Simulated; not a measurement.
# Ti (P6/mmm): a series of runs

One crystal, Ti, is run at these levels: PBEsol+U, PBE; tasks: single point, relaxation of the atoms.

Program: an electronic-structure code. These are calculated values, not measurements. Logs are shortened: lines on timing, memory, paths and dates and some standing lists are left out, and cuts for length are marked.

## (1) The crystal as given

The structure is hexagonal, space group P6/mmm (No. 191). The conventional cell has a = 4.567 Å, b = 4.567 Å, c = 2.826 Å, α = 90.00°, β = 90.00°, γ = 120.00°. Ti (site symmetry -6m2) has 11 Ti at 2.64 to 2.99 Å as nearest neighbours. Around Ti (site symmetry 6/mmm) lie 14 Ti at 2.83 to 2.99 Å.

This isn't the form of Ti at room conditions, which is hcp.

## (2) Single point, PBEsol+U

Input file input.yaml:

```yaml
crystal:
  lattice:
    - [4.5673748306, 0.0, 0.0]
    - [-2.2836874153, 3.9554626319, 0.0]
    - [0.0, 0.0, 2.82624427]
  atoms:
    - { symbol: Ti, position: [0.6666666667, 0.3333333333, 0.5] }
    - { symbol: Ti, position: [0.3333333333, 0.6666666667, 0.5] }
    - { symbol: Ti, position: [0.0, 0.0, 0.0] }
hamiltonian:
  xc: pbesol
  pseudopotentials: { kind: paw }
  hubbard: { sites: [{ species: Ti, l: d, u_eff: 8.0 }] }
kpoints:
  mp_grid: { grid: [7, 7, 9] }
scf:
  occupations: { method: fermi_dirac, width: 0.05 }
output:
  forces: true
  stress: true
  eigenvalues: true
  write_density: true
  write_potential: true
  elf: true
  volumetric_format: npy
```

Potentials or basis: built-in PAW.

Launch:

```console
$ dft run input.yaml --threads 2 --pin off --max-ram 5632MiB --backend cpu --events-out ev --progress --plain --runs-dir out
```

The log of the run:

```text
Warning: RAYON_NUM_THREADS=2 ignored (pool sized by the plan → 2); use --threads N
Ti: projections on atomic orbitals take those of the free atom [Ne] 3s2 3p6 3d2 4s2, of charge +0.00 (hamiltonian.pseudopotentials.projection_atoms); the dataset's partial waves leave at most 4.1e-7 of an orbital's norm unspanned inside its sphere
Engine: dft, aarch64-unknown-linux-gnu
Pseudopotentials: kind: paw
Pseudopotential: Ti, paw, valence charge 12, recommended cutoff 420 eV (normal), Ti.paw
Functional definition: PBEsol
  exchange = pbesol_x
  correlation = pbesol_c
Crystal: 3 atoms, lattice volume = 51.059 Å³
Basis set: ecut = 420 eV, 975 PW (Γ), exchange–correlation on 64×64×40 points (8 copies of the dense FFT grid, shifted against one another)
Bands: 22, of which v1, the nominal top of the filled ones, is band 18 counted from 1 (17 counted from 0)
Symmetry: 24 space group operations
Space group: P6/mmm (ITA 191), of the structure as read, at distance tolerance 3.7e-5 Å
k-points: 40 of 441
Non-local potential: Ti, projectors of the file, l = 0: 3, l = 1: 2, l = 2: 3, l = 3: 1
PAW form: soft (Blöchl's): semilocal exchange-correlation on the pseudo side does not see the compensation charge
PAW frozen core: Ti, regenerated for the run's functional, and the local potential with it (the file was generated under x = pbe(κ = 0.804, μ = 0.2195149727645171), c = pbe(β = 0.06672455060314922))
PAW one-centre angular grid: Ti, 590 points (default); XC on 64 Gauss nodes
Initial density: superposition of atomic densities (chi_scale 0.1, normalization cell)
Initial wavefunctions: pseudopotential atomic-orbital guess
Functional: x = pbesol(κ = 0.804, μ = 0.12345679012345678), c = pbesol(β = 0.046)
SCF iter   1: F=—  HF=-7398.077332 eV  |F-HF|=—  |Δ(HF+E_count)|=         —  Δρ=9.98e-2  dr2=5.66e0  ethr=3.10e-3  ⟨swp⟩=4.3  Hψ=3141  notcnv=0
preconditioner: auto → none  [metal: Δε(μ)=0.019 eV  Ē_g=3.355 eV  σ=0.050 eV  W_gap=0.09  n_scr=8 (ndim 8)  ℏωp=18.0 eV  f_vac=0.000  D(μ)=2.23/eV (n_scr^D=26)  sad-step TF]
SCF iter   2: F=—  HF=-7396.872391 eV  |F-HF|=—  |Δ(HF+E_count)|=    1.20e0  Δρ=3.91e-2  dr2=9.16e-1  ethr=3.10e-3  ⟨swp⟩=3.0  Hψ=2237  notcnv=0
SCF iter   3: F=—  HF=-7397.664771 eV  |F-HF|=—  |Δ(HF+E_count)|=   7.92e-1  Δρ=9.97e-2  dr2=1.04e1  ethr=2.54e-3  ⟨swp⟩=3.4  Hψ=2345  notcnv=0  recentre
SCF iter   4: F=—  HF=-7397.126268 eV  |F-HF|=—  |Δ(HF+E_count)|=   5.39e-1  Δρ=4.01e-2  dr2=1.69e0  ethr=2.54e-3  ⟨swp⟩=3.3  Hψ=2170  notcnv=0
SCF iter   5: F=—  HF=-7397.113812 eV  |F-HF|=—  |Δ(HF+E_count)|=   1.25e-2  Δρ=1.30e-2  dr2=1.29e-1  ethr=2.54e-3  ⟨swp⟩=3.0  Hψ=1275  notcnv=0
SCF iter   6: F=—  HF=-7397.186227 eV  |F-HF|=—  |Δ(HF+E_count)|=   7.24e-2  Δρ=1.50e-2  dr2=1.56e-1  ethr=3.58e-4  ⟨swp⟩=3.5  Hψ=2007  notcnv=0
SCF iter   7: F=—  HF=-7397.260965 eV  |F-HF|=—  |Δ(HF+E_count)|=   7.47e-2  Δρ=1.08e-2  dr2=1.01e-1  ethr=3.58e-4  ⟨swp⟩=3.7  Hψ=1593  notcnv=0
SCF iter   8: F=—  HF=-7397.281223 eV  |F-HF|=—  |Δ(HF+E_count)|=   2.03e-2  Δρ=3.62e-3  dr2=9.03e-3  ethr=2.81e-4  ⟨swp⟩=2.9  Hψ=1477  notcnv=0
SCF iter   9: F=—  HF=-7397.268838 eV  |F-HF|=—  |Δ(HF+E_count)|=   1.24e-2  Δρ=9.65e-3  dr2=7.76e-2  ethr=2.51e-5  ⟨swp⟩=3.8  Hψ=2215  notcnv=0
SCF iter  10: F=—  HF=-7397.292204 eV  |F-HF|=—  |Δ(HF+E_count)|=   2.34e-2  Δρ=4.01e-3  dr2=1.13e-2  ethr=2.51e-5  ⟨swp⟩=2.8  Hψ=1948  notcnv=0
SCF iter  11: F=—  HF=-7397.287904 eV  |F-HF|=—  |Δ(HF+E_count)|=   4.30e-3  Δρ=5.80e-3  dr2=3.29e-2  ethr=2.51e-5  ⟨swp⟩=2.2  Hψ=1249  notcnv=0  recentre
SCF iter  12: F=—  HF=-7397.310511 eV  |F-HF|=—  |Δ(HF+E_count)|=   2.26e-2  Δρ=2.27e-3  dr2=1.76e-3  ethr=2.51e-5  ⟨swp⟩=3.2  Hψ=1885  notcnv=0
SCF iter  13: F=—  HF=-7397.289083 eV  |F-HF|=—  |Δ(HF+E_count)|=   2.14e-2  Δρ=3.55e-3  dr2=1.06e-2  ethr=4.88e-6  ⟨swp⟩=2.6  Hψ=2112  notcnv=0  recentre
SCF iter  14: F=—  HF=-7397.302846 eV  |F-HF|=—  |Δ(HF+E_count)|=   1.38e-2  Δρ=3.49e-3  dr2=8.94e-3  ethr=4.88e-6  ⟨swp⟩=2.9  Hψ=1871  notcnv=0
SCF iter  15: F=—  HF=-7397.301270 eV  |F-HF|=—  |Δ(HF+E_count)|=   1.58e-3  Δρ=3.30e-3  dr2=7.47e-3  ethr=4.88e-6  ⟨swp⟩=2.1  Hψ=1723  notcnv=0
SCF iter  16: F=—  HF=-7397.293286 eV  |F-HF|=—  |Δ(HF+E_count)|=   7.98e-3  Δρ=1.54e-3  dr2=1.23e-3  ethr=4.88e-6  ⟨swp⟩=2.8  Hψ=1801  notcnv=0
SCF iter  17: F=—  HF=-7397.288297 eV  |F-HF|=—  |Δ(HF+E_count)|=   4.99e-3  Δρ=1.16e-3  dr2=4.55e-4  ethr=3.42e-6  ⟨swp⟩=2.5  Hψ=1847  notcnv=0
SCF iter  18: F=—  HF=-7397.290828 eV  |F-HF|=—  |Δ(HF+E_count)|=   2.53e-3  Δρ=1.62e-3  dr2=1.10e-3  ethr=1.27e-6  ⟨swp⟩=2.5  Hψ=1694  notcnv=0
SCF iter  19: F=—  HF=-7397.294658 eV  |F-HF|=—  |Δ(HF+E_count)|=   3.83e-3  Δρ=1.56e-3  dr2=9.08e-4  ethr=1.27e-6  ⟨swp⟩=2.9  Hψ=1790  notcnv=0
SCF iter  20: F=—  HF=-7397.294929 eV  |F-HF|=—  |Δ(HF+E_count)|=   2.72e-4  Δρ=1.54e-3  dr2=7.73e-4  ethr=1.27e-6  ⟨swp⟩=1.5  Hψ=959  notcnv=0
SCF iter  21: F=—  HF=-7397.293322 eV  |F-HF|=—  |Δ(HF+E_count)|=   1.61e-3  Δρ=1.86e-3  dr2=1.14e-3  ethr=1.27e-6  ⟨swp⟩=2.4  Hψ=1650  notcnv=0
SCF iter  22: F=—  HF=-7397.296490 eV  |F-HF|=—  |Δ(HF+E_count)|=   3.17e-3  Δρ=1.28e-3  dr2=6.00e-4  ethr=1.27e-6  ⟨swp⟩=2.3  Hψ=1703  notcnv=0
SCF iter  23: F=—  HF=-7397.293130 eV  |F-HF|=—  |Δ(HF+E_count)|=   3.36e-3  Δρ=1.12e-3  dr2=4.91e-4  ethr=1.27e-6  ⟨swp⟩=2.6  Hψ=1826  notcnv=0
SCF iter  24: F=—  HF=-7397.298106 eV  |F-HF|=—  |Δ(HF+E_count)|=   4.98e-3  Δρ=1.08e-3  dr2=4.84e-4  ethr=1.27e-6  ⟨swp⟩=2.8  Hψ=1869  notcnv=0
SCF iter  25: F=—  HF=-7397.307983 eV  |F-HF|=—  |Δ(HF+E_count)|=   9.88e-3  Δρ=2.53e-3  dr2=2.55e-3  ethr=1.27e-6  ⟨swp⟩=3.0  Hψ=1931  notcnv=0  recentre
SCF iter  26: F=—  HF=-7397.293604 eV  |F-HF|=—  |Δ(HF+E_count)|=   1.44e-2  Δρ=1.47e-3  dr2=8.38e-4  ethr=1.27e-6  ⟨swp⟩=3.4  Hψ=2116  notcnv=0
SCF iter  27: F=—  HF=-7397.294122 eV  |F-HF|=—  |Δ(HF+E_count)|=   5.18e-4  Δρ=1.79e-3  dr2=2.02e-3  ethr=1.27e-6  ⟨swp⟩=1.9  Hψ=1196  notcnv=0
SCF iter  28: F=—  HF=-7397.290677 eV  |F-HF|=—  |Δ(HF+E_count)|=   3.45e-3  Δρ=1.10e-3  dr2=3.93e-4  ethr=1.27e-6  ⟨swp⟩=2.8  Hψ=1742  notcnv=0
SCF iter  29: F=—  HF=-7397.293095 eV  |F-HF|=—  |Δ(HF+E_count)|=   2.42e-3  Δρ=1.65e-3  dr2=1.20e-3  ethr=1.09e-6  ⟨swp⟩=2.4  Hψ=1693  notcnv=0
SCF iter  30: F=—  HF=-7397.296315 eV  |F-HF|=—  |Δ(HF+E_count)|=   3.22e-3  Δρ=1.83e-3  dr2=1.38e-3  ethr=1.09e-6  ⟨swp⟩=2.8  Hψ=1720  notcnv=0
SCF iter  31: F=—  HF=-7397.289221 eV  |F-HF|=—  |Δ(HF+E_count)|=   7.09e-3  Δρ=1.28e-3  dr2=5.40e-4  ethr=1.09e-6  ⟨swp⟩=3.0  Hψ=1976  notcnv=0
SCF iter  32: F=—  HF=-7397.281204 eV  |F-HF|=—  |Δ(HF+E_count)|=   8.02e-3  Δρ=1.95e-3  dr2=1.36e-3  ethr=1.09e-6  ⟨swp⟩=3.0  Hψ=2020  notcnv=0
SCF iter  33: F=—  HF=-7397.285504 eV  |F-HF|=—  |Δ(HF+E_count)|=   4.30e-3  Δρ=2.14e-3  dr2=1.79e-3  ethr=1.09e-6  ⟨swp⟩=2.7  Hψ=1808  notcnv=0
SCF iter  34: F=—  HF=-7397.290644 eV  |F-HF|=—  |Δ(HF+E_count)|=   5.14e-3  Δρ=1.26e-3  dr2=6.15e-4  ethr=1.09e-6  ⟨swp⟩=3.0  Hψ=1867  notcnv=0
SCF iter  35: F=—  HF=-7397.314176 eV  |F-HF|=—  |Δ(HF+E_count)|=   2.35e-2  Δρ=3.95e-3  dr2=6.91e-3  ethr=1.09e-6  ⟨swp⟩=3.7  Hψ=2302  notcnv=0  recentre
SCF iter  36: F=—  HF=-7397.299810 eV  |F-HF|=—  |Δ(HF+E_count)|=   1.44e-2  Δρ=1.83e-3  dr2=1.46e-3  ethr=1.09e-6  ⟨swp⟩=3.0  Hψ=2059  notcnv=0
SCF iter  37: F=—  HF=-7397.329852 eV  |F-HF|=—  |Δ(HF+E_count)|=   3.00e-2  Δρ=5.45e-3  dr2=1.33e-2  ethr=1.09e-6  ⟨swp⟩=3.4  Hψ=5334  notcnv=0
Mixer restart at iter 37: flushing history
iteration 37: the SCF's residuals had fallen too slowly under its mixing. It goes on by minimising its free energy, and can end on another state than longer mixing would; under `scf.algorithm: density_mixing` no SCF does so, but by `scf.convergence.dm_fallback`
SCF iter  38: F=—  HF=-7397.574515 eV  |F-HF|=—  |Δ(HF+E_count)|=   2.45e-1  Δρ=8.10e-3  dr2=2.59e-2  ethr=1.09e-6  ⟨swp⟩=3.2  Hψ=8864  notcnv=0
SCF iter  39: F=—  HF=-7397.931509 eV  |F-HF|=—  |Δ(HF+E_count)|=   3.57e-1  Δρ=3.09e-3  dr2=9.00e-3  ethr=1.09e-6  ⟨swp⟩=4.4  Hψ=6024  notcnv=0
SCF iter  40: F=—  HF=-7397.935673 eV  |F-HF|=—  |Δ(HF+E_count)|=   4.16e-3  Δρ=5.02e-4  dr2=3.02e-4  ethr=1.09e-6  ⟨swp⟩=3.0  Hψ=4140  notcnv=0
SCF iter  41: F=—  HF=-7397.935651 eV  |F-HF|=—  |Δ(HF+E_count)|=   2.20e-5  Δρ=5.71e-5  dr2=2.84e-6  ethr=8.39e-7  ⟨swp⟩=2.2  Hψ=3133  notcnv=0
SCF iter  42: F=—  HF=-7397.935652 eV  |F-HF|=—  |Δ(HF+E_count)|=   1.55e-6  Δρ=2.08e-5  dr2=2.87e-7  ethr=7.89e-9  ⟨swp⟩=1.1  Hψ=2186  notcnv=0
SCF iter  43: F=-7397.935652 eV  HF=-7397.935652 eV  |F-HF|=1.07e-8  |Δ(HF+E_count)|=   1.45e-7  Δρ=5.21e-6  dr2=1.36e-8  ethr=2.78e-10  ⟨swp⟩=5.7  Hψ=5031  notcnv=0
SCF iter  44: F=-7397.935652 eV  HF=-7397.935652 eV  |F-HF|=1.07e-8  |Δ(HF+E_count)|=    0.00e0  Δρ=5.21e-6  dr2=1.36e-8  ethr=3.79e-11  ⟨swp⟩=5.2  Hψ=5111  notcnv=0
SCF 1 converged in 44 iterations: F = -7397.935652 eV  dr2 = 1.36e-8
SCF converged after 44 iterations
Free energy (F): -7397.935652 eV
Harris-Foulkes:  -7397.935652 eV  (|F-HF|=1.07e-8)
Internal energy: -7397.897375 eV  (E = F + TS)
E sigma→0 (E₀):  -7397.916514 eV
Entropy (-TS):   -0.038277 eV (-12.759 meV/atom)
Fermi energy:    14.889835 eV
--- Per-component energies (eV) ---
  E_band       = -448.088151
  E_kinetic    = 824.159868
  E_local      = -2424.598646  (includes V_loc(G=0)·N_el)
  E_nonlocal   = 32.008607
  E_hartree    = 999.828141
  E_xc         = -290.669973
  E_vxc        = -365.205402  (∫ρ·V_xc dr)
  E_hubbard    = 16.143692  (on-site DFT+U / exact-exchange correction)
  E_vhub       = -1.335309  (the Hubbard potential's part of the band-sum identity)
  E_paw        = -3069.075524  (= ΣΔE_a)
  E_vpaw       = -512.779786  (= ΣTr[D̂ρ^β])
  E_aug_tail   = 0.000353  (compensation charges beyond the density's cutoff)
  E_ewald      = -3486.112046
  E_core_change = 0.418153  (= ΣΔE_core)
  E_smearing   = -0.038277  (= −TS)
  E_closure    = -0.000000  (closes the sum)
  Σ components = -7397.935652   (vs F -7397.935652, Δ=0.00e0)
--- Forces (eV/Å), atoms counted from 1 ---
  atom   1  Ti     0.00000000     0.00000000     0.00000000
  atom   2  Ti     0.00000000    -0.00000000     0.00000000
  atom   3  Ti     0.00000000    -0.00000000     0.00000000
  max |Σ_I F_I| component: 1.05e-30 eV/Å
--- Stress (GPa, compression-positive) ---
       43.428718      -0.000000       0.000000
       -0.000000      43.428718       0.000000
        0.000000       0.000000      21.644395
  P = ⅓ Tr σ = 36.1673 GPa (361.673 kbar)
--- Band table (eV; the first three rows and the last of 40) ---
  k-point 0: bands = ["-43.1827", "-42.4557", "-42.2917", "-19.6918", "-19.6918", "-19.4348", "-19.4348", "-19.0391", "-18.8405", "-18.8405", "-17.7818", "-17.6506", "7.3673", "10.3732", "11.7566", "14.9286", "14.9286", "14.9838", "14.9838", "15.5124", "15.5124", "16.6613"]
  k-point 1: bands = ["-43.1787", "-42.4511", "-42.2807", "-19.6824", "-19.6824", "-19.4294", "-19.4294", "-19.0901", "-18.8405", "-18.8405", "-17.8459", "-17.7063", "7.6340", "10.5699", "12.1306", "14.2214", "14.2214", "14.9678", "14.9678", "16.1744", "16.1744", "16.9438"]
  k-point 2: bands = ["-43.1642", "-42.4453", "-42.2551", "-19.6582", "-19.6582", "-19.4162", "-19.4162", "-19.2217", "-18.8411", "-18.8411", "-18.0015", "-17.8423", "8.3403", "11.0988", "13.1721", "13.3768", "13.3768", "14.8856", "14.8856", "16.9239", "16.9239", "17.0999"]
  k-point 39: bands = ["-43.0915", "-42.3417", "-42.2965", "-19.6543", "-19.6254", "-19.6175", "-19.2950", "-19.1958", "-19.0655", "-18.7762", "-18.1660", "-18.1364", "11.0452", "11.8173", "13.4746", "14.2748", "14.4667", "14.7723", "14.9422", "15.1967", "16.6441", "16.7295"]
Occupation matrices written to <dir>
```

It took 20 s on 2 threads of Arm Neoverse V2, shared host; peak memory 0.41 GiB.

Results:

```yaml
Free_energy: -7397.9357 eV
Pressure: 36.2 GPa
Band_gap_on_the_k_mesh: none (metal or under the smearing width)
```

Levels at points of the mesh, in eV from the Fermi level:
| k point | band 15 | band 16 | band 17 | band 18 | band 19 | band 20 | band 21 | band 22 |
| --- | --- | --- | --- | --- | --- | --- | --- | --- |
| (0.00, 0.00, 0.00) | -3.13 | 0.04 | 0.04 | 0.09 | 0.09 | 0.62 | 0.62 | 1.77 |

Eigenvalues of the final occupation matrices:
```csv
site,spin,trace,eigenvalues
site 1,1,1.40,0.10 0.10 0.18 0.18 0.85
site 2,1,1.40,0.10 0.10 0.18 0.18 0.85
site 3,1,1.40,0.06 0.16 0.16 0.52 0.52
```

Caveat: the pressure on the cell as given is tens of GPa; U without spin polarisation on a metal has little footing; the PAW data sets come from PBE, with cores solved anew for the run's functional, which leaves a small shift of forces and pressure; the U is typed as a test and isn't derived for this compound.

## (3) Relaxation of the atoms, PBE

Changes to input.yaml since step 2:

```diff
@@ -10,5 +10,4 @@
 hamiltonian:
-  xc: pbesol
+  xc: pbe
   pseudopotentials: { kind: paw }
-  hubbard: { sites: [{ species: Ti, l: d, u_eff: 8.0 }] }
 kpoints:
@@ -25 +24,4 @@
   volumetric_format: npy
+relax:
+  f_tol: 0.01
+  max_steps: 40
```

Potentials or basis: built-in PAW.

Launch:

```console
$ dft run input.yaml --threads 2 --pin off --max-ram 5632MiB --backend cpu --events-out ev --progress --plain --runs-dir out
```

The log of the run:

```text
Warning: output.stress: scf.convergence.dr2_threshold = 1e-7 eV (the SCF's general default) is looser than the 3e-10 eV advised for a printed stress (1e-10 eV for each atom of the cell: 3). What an SCF threshold leaves in a stress goes as its square root, and in the free energy as the threshold itself, and one threshold admits the most on a small cell: of the crystals measured, under no hybrid functional and no lock of the moments, on runs that ended without the residual-converged pass, on stresses that held no estimate of that error, the worst erred by over 100 MPa in a component at 1e-7 eV an atom and by under 5 at 1e-10. Every solve of this run answers to scf.convergence.dr2_threshold, and the tensor of one is reported: a single SCF on the reported geometry and on this run's grids (its basis.xc_grid and basis.ecutrho_ratio typed), with scf.convergence.dr2_threshold at 3e-10 eV or tighter, prints it and tightens no other solve. Else set scf.convergence.dr2_threshold to 3e-10 eV or tighter. The threshold is an SCF's pass mark: one that does not reach it within its budget of iterations ends unconverged, or closes short of it on a stop that the run arms, and scf.convergence.dr2_threshold's page says what that costs each kind of run
Warning: RAYON_NUM_THREADS=2 ignored (pool sized by the plan → 2); use --threads N
Engine: dft, aarch64-unknown-linux-gnu
Pseudopotentials: kind: paw
Pseudopotential: Ti, paw, valence charge 12, recommended cutoff 420 eV (normal), Ti.paw
[... 63 lines left out ...]
  k-point 2: bands = ["-43.2152", "-42.9685", "-42.7962", "-19.5327", "-19.5327", "-19.4497", "-19.4497", "-19.3598", "-19.1998", "-19.0808", "-18.8741", "-18.8741", "8.5551", "12.2556", "12.2556", "12.3131", "12.5193", "12.5193", "14.7639", "14.7639", "14.9616", "15.1818"]
  k-point 39: bands = ["-43.1750", "-42.8727", "-42.8396", "-19.7114", "-19.5945", "-19.5462", "-19.3557", "-19.3180", "-19.2970", "-19.2056", "-19.0842", "-18.8114", "10.9829", "11.7887", "12.2041", "12.5443", "12.5539", "12.7250", "13.8295", "14.2252", "14.4725", "14.8154"]
--- Relaxed structure (1 steps of the walk, 1 accepted, 0 SCFs on fresh bases) ---
  F+E_penalty+E_count = -7499.02851420 eV   max|allowed force component| = 1.234e-16 eV/Å
  atoms:
    - { symbol: Ti, position: [0.6666666666666666, 0.3333333333333333, 0.5] }
    - { symbol: Ti, position: [0.3333333333333333, 0.6666666666666666, 0.5] }
    - { symbol: Ti, position: [0.0, 0.0, 0.0] }
```

rho_z.tsv:

```text
# z_ang	rho[e/angstrom^3]
# format = dft-planar-average/11
# lattice	4.567374831	0.000000000	0.000000000
# lattice	-2.283687415	3.955462632	0.000000000
# lattice	0.000000000	0.000000000	2.826244270
# sites	3
# site	22	2.283687415	1.318487544	1.413122135
# site	22	0.000000000	2.636975088	1.413122135
# site	22	0.000000000	0.000000000	0.000000000
0.000000	7.132883e-1
0.141312	6.818077e-1
0.282624	5.930507e-1
0.423937	4.745794e-1
0.565249	3.812281e-1
0.706561	3.804732e-1
[... 12 lines left out ...]
2.543620	5.930507e-1
2.684932	6.818077e-1
```

v_z.tsv:

```text
# z_ang	v_es[eV]	v_tot[eV]
# format = dft-planar-average/11
# xc	pbe
# density_cutoff_ev	1680
# datasets	Ti=:simpson_from_first_knot:soft
# lattice	4.567374831	0.000000000	0.000000000
# lattice	-2.283687415	3.955462632	0.000000000
# lattice	0.000000000	0.000000000	2.826244270
# sites	3
# site	22	2.283687415	1.318487544	1.413122135
# site	22	0.000000000	2.636975088	1.413122135
# site	22	0.000000000	0.000000000	0.000000000
0.000000	9.058388e0	-1.680436e0
0.141312	9.037632e0	-1.674666e0
0.282624	8.962806e0	-1.617441e0
0.423937	8.747840e0	-1.678826e0
0.565249	8.139844e0	-2.288914e0
0.706561	7.155909e0	-3.509208e0
[... 12 lines left out ...]
2.543620	8.962806e0	-1.617441e0
2.684932	9.037632e0	-1.674666e0
```

It took 1.8 s on 2 threads of Arm Neoverse V2, shared host; peak memory 0.34 GiB.

What came out:

* Free energy: -7499.0285 eV
* Pressure after relaxing: 0.8 GPa
* Band gap on the k mesh: none (metal or under the smearing width)

Stress tensor (GPa, compression positive):
```
0.86 0.00 0.00
0.00 0.86 0.00
0.00 0.00 0.70
```

Final structure:
```
Ti
1.0
     4.56737    0.00000    0.00000
    -2.28369    3.95546    0.00000
     0.00000    0.00000    2.82624
Ti
3
Direct
  0.66667 0.33333 0.50000
  0.33333 0.66667 0.50000
  0.00000 0.00000 0.00000
```

Caveat: the relaxation stopped at its first step, so nothing moved; the thresholds are loose for stress.
